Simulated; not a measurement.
# ZrH: response to a shear that moves c along a

One table from this session's results is given with a row withheld; the runs are named, their logs left out.

Program: an electronic-structure code. Level of theory: DFT PBEsol, scalar-relativistic, plane waves, PAW. These are calculated values, not measurements.

2 further runs of the same task are left out: 2 set aside as unsound or not needed.

**The system as given**

It takes space group P4_2/mmc (No. 131, tetragonal). Conventional cell: a = 3.190 Å, b = 3.190 Å, c = 4.991 Å, α = 90.00°, β = 90.00°, γ = 90.00°. Around Zr (site symmetry mmm) lie 4 H at 2.03 Å. Around H (site symmetry -4m2) lie 4 Zr at 2.03 Å.

Structure file:

```cif
data_structure
_symmetry_space_group_name_H-M 'P 1'
_symmetry_Int_Tables_number 1
_cell_length_a 3.1903
_cell_length_b 3.1903
_cell_length_c 4.9905
_cell_angle_alpha 90.000
_cell_angle_beta 90.000
_cell_angle_gamma 90.000
_cell_volume 50.79
loop_
_atom_site_label
_atom_site_type_symbol
_atom_site_fract_x
_atom_site_fract_y
_atom_site_fract_z
_atom_site_occupancy
Zr1 Zr 0.00000 0.50000 0.00000 1
Zr2 Zr 0.50000 0.00000 0.50000 1
H1 H 0.00000 0.00000 0.75000 1
H2 H 0.00000 0.00000 0.25000 1
```

This cell was relaxed beforehand with the same method: volume 12.70 Å³/atom, gap on the mesh none (metal).

The first run:

input.yaml

```yaml
crystal:
  lattice:
    - [3.1902763251, 0.0, 0.0]
    - [0.0, 3.1902763251, 0.0]
    - [0.0, 0.0, 4.990507282]
  atoms:
    - { symbol: Zr, position: [0.0, 0.5, 0.0] }
    - { symbol: Zr, position: [0.5, 0.0, 0.5] }
    - { symbol: H, position: [0.0, 0.0, 0.75] }
    - { symbol: H, position: [0.0, 0.0, 0.25] }
basis:
  ecutwfc: 420
kpoints:
  mp_grid: { grid: [16, 16, 10] }
hamiltonian:
  xc: pbesol
scf:
  occupations: { method: gaussian, width: 0.1 }
output:
  forces: true
  stress: true
  eigenvalues: true
```

Started as:

```sh
$ dft run input.yaml --threads 1 --pin off --max-ram 2560MiB --backend cpu --events-out ev --progress --plain --runs-dir out
```

Among the steps run: The unstrained reference; The cell strained by +1.0 %; The cell strained by +2.0 %; At +3.0 %; The cell strained by +4.0 %; Strain +6.0 %.

One table of the session follows, with a row left open; its other results are not shown here.

Lengths are those of the vectors of the cell that was run; stresses in GPa:

| strain (%) | ΔE (meV/atom) |
| --- | --- |
| +0.0 | 0.0 |
| +1.0 | 0.2 |
| +2.0 | 0.8 |
| +3.0 | ? |
| +4.0 | 3.2 |
| +6.0 | 6.9 |

Estimate the missing values for strain (%) = +3.0.

Worked estimate for «ΔE (meV/atom)». A straight line through the neighbours (2.0, 0.8) and (4.0, 3.2) gives 0.8 + (3.2 − 0.8) × (3.0 − 2.0) / (4.0 − 2.0) = 2.0; a parabola fitted to 4 rows on both sides gives 1.8.

**Answer.** ΔE (meV/atom): 1.8. In «ΔE (meV/atom)» the line misses by +0.2 and the parabola by 0.0.

ΔE is over the unstrained cell. Stress in GPa, positive in compression, on the Cartesian axes of the input. 

Limits of these values: Warnings in the runs' records: stress scf threshold loose.

Wall-clock times with 4 atoms in the input: PBEsol single point, 11 s on one thread of Arm Neoverse V1; PBEsol cell relaxation, 38 s on one thread of Arm Neoverse V2; PBEsol relaxation (5 runs), 1.7 to 1.8 min each on one thread of Arm Neoverse V1. The times give a sense of scale, and aren't a controlled comparison. The hosts were shared, so the times are rough. The program was a development build.
